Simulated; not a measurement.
How far is PAW off for CuCl?

```
Cu Cl
1.0
     0.02710    2.72365    2.72365
     2.72365    0.02710    2.72365
     2.72365    2.72365    0.02710
Cu Cl
1 1
Direct
  0.00000 0.00000 0.00000
  0.75000 0.75000 0.75000
```

Atoms are numbered in the order listed.

The cell comes from COD entry 9013925, which wasn't checked; take it as a given geometry. The listed cell was then made from it by scaling, straining or moving an atom.

Levels of theory: DFT, LDA, PAW with the program's default frozen-core files, scalar-relativistic; DFT, LDA, all-electron PAW with datasets made for the crystal, scalar-relativistic; DFT, LDA, all-electron LAPW, scalar-relativistic.

For PAW: a Γ-centred 13×13×13 k mesh, Fermi–Dirac smearing of 0.05 eV, cutoff 420 eV, no spin polarisation; the PAW files were made with PBE, and the program remakes their frozen cores for this functional. The crystal-made all-electron datasets (AE datasets) take a cutoff of 300 eV at this cell. LAPW targets a basis error of 0.25 meV/atom. The runs share mesh, smearing and spin set-up. Plane-wave (PAW) pressures include the program's estimate of the Pulay term.

Stress and pressure are positive in compression.

The change that made this cell: equal xy, yz and zx engineering shear strains of +1 %.

| quantity | PAW | AE datasets | LAPW |
| --- | --- | --- | --- |
| pressure (GPa) | -6.56 | -6.55 | -6.55 |
| stress yz (GPa) | -0.32 | -0.32 | -0.32 |
| stress xz (GPa) | -0.32 | -0.32 | -0.32 |
| stress xy (GPa) | -0.32 | -0.32 | -0.32 |
| force on Cu1, z (eV/Å) | -0.012 | -0.012 | -0.012 |
| force on Cl2, x (eV/Å) | 0.012 | 0.012 | 0.012 |
| band gap (eV) | 0.377 | 0.382 | 0.382 |
| field gradient Vzz at Cu1 (10²¹ V/m²) | 0.32 | 0.32 | – |
| field gradient Vzz at Cl2 (10²¹ V/m²) | 0.15 | 0.15 | – |

Run times: 3 timed runs behind this (inputs of 2 atoms) needed 14 to 97 s of wall time each, on one thread of Arm Neoverse V2. Launch command: `dft run input.yaml --threads 1 --pin off --max-ram 3072MiB --backend cpu --events-out ev --progress --plain --runs-dir out`. The hosts were shared, so the times are rough. The program was a development build.
